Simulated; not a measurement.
Run this with the Python package of the program (0.2.0) and show what comes out.

Script `partial.py`:
```python
'''Where the band-edge states of Na3BrO lie.'''

import itertools

import dft as az
import numpy as np


def main() -> None:
    xtal = (
        az.Lattice.cubic(4.53313)
        .space_group(221)
        .atom('Na', [0.0, 0.5, 0.5])
        .atom('Br', [0.0, 0.0, 0.0])
        .atom('O', [0.5, 0.5, 0.5])
    )

    model = xtal.calculation()
    model = model.kpoints(spacing=0.4)
    model = model.basis(18 * az.Ha)
    model = model.functional('PBEsol')
    model = model.occupations('fixed')
    model = model.band_densities([('v2', 'v1'), ('c1', 'c2')])
    planned = model.session().plan(threads=1)
    facts = planned.describe()
    print('plan:', facts['n_bands'], 'bands,', len(facts['kpoints_frac']), 'k-points, plane waves', facts['n_pw_range'], 'grid', facts['fft_dense'])
    result = planned.execute()
    report = result.report
    # share of each window within a sphere about each atom, summed on the grid
    cell = np.asarray(result.lattice.cell_ang)
    for names, window in zip([('v2', 'v1'), ('c1', 'c2')], result.band_densities().windows):
        density = window.outcome.density
        rho = density.channels[0].density_e_per_ang3
        axes = density.fft_grid_basis @ cell
        points = np.stack(np.meshgrid(*(np.arange(n) / n for n in rho.shape), indexing='ij'), axis=-1)
        print('bands', names, 'electrons', np.round(window.outcome.n_electrons, 3), 'peak', round(float(rho.max()), 3), 'e/A^3')
        for index, site in enumerate(result.lattice.sites):
            offset = points - np.asarray(site.position_ang) @ np.linalg.inv(axes)
            offset -= np.round(offset)
            distance = np.min([np.linalg.norm((offset + image) @ axes, axis=-1) for image in itertools.product((-1, 0, 1), repeat=3)], axis=0)
            print(f'   {index} {site.symbol:2s} {100 * rho[distance < 1.2].sum() / rho.sum():5.1f} % within 1.2 A')


if __name__ == '__main__':
    main()
```

```console
$ python partial.py
plan: 25 bands, 10 k-points, plane waves [2272, 2320] grid [36, 36, 36]
bands ('v2', 'v1') electrons [4.] peak 3.236 e/A^3
   0 Na   2.3 % within 1.2 A
   1 Na   2.3 % within 1.2 A
   2 Na   2.3 % within 1.2 A
   3 Br   2.6 % within 1.2 A
   4 O   77.8 % within 1.2 A
bands ('c1', 'c2') electrons [4.] peak 0.486 e/A^3
   0 Na   5.4 % within 1.2 A
   1 Na   5.4 % within 1.2 A
   2 Na   5.4 % within 1.2 A
   3 Br  11.1 % within 1.2 A
   4 O    7.5 % within 1.2 A
```

What to keep in mind:
- The structure comes from a database of computed cells and needn't be a stable or known phase.
- The windows are summed over all k-points with every state counted as full, the empty ones too; where a window cuts a degenerate level its bands share the weight. Values near the nuclei depend on the potentials. Spheres that overlap count density twice, so shares are no populations.
- Hardware and time: 2.9 s on 1 thread of Arm Neoverse V1 (shared host), peak memory 0.39 GiB.

(Lines on the test bed's own set-up are left out of the output.)
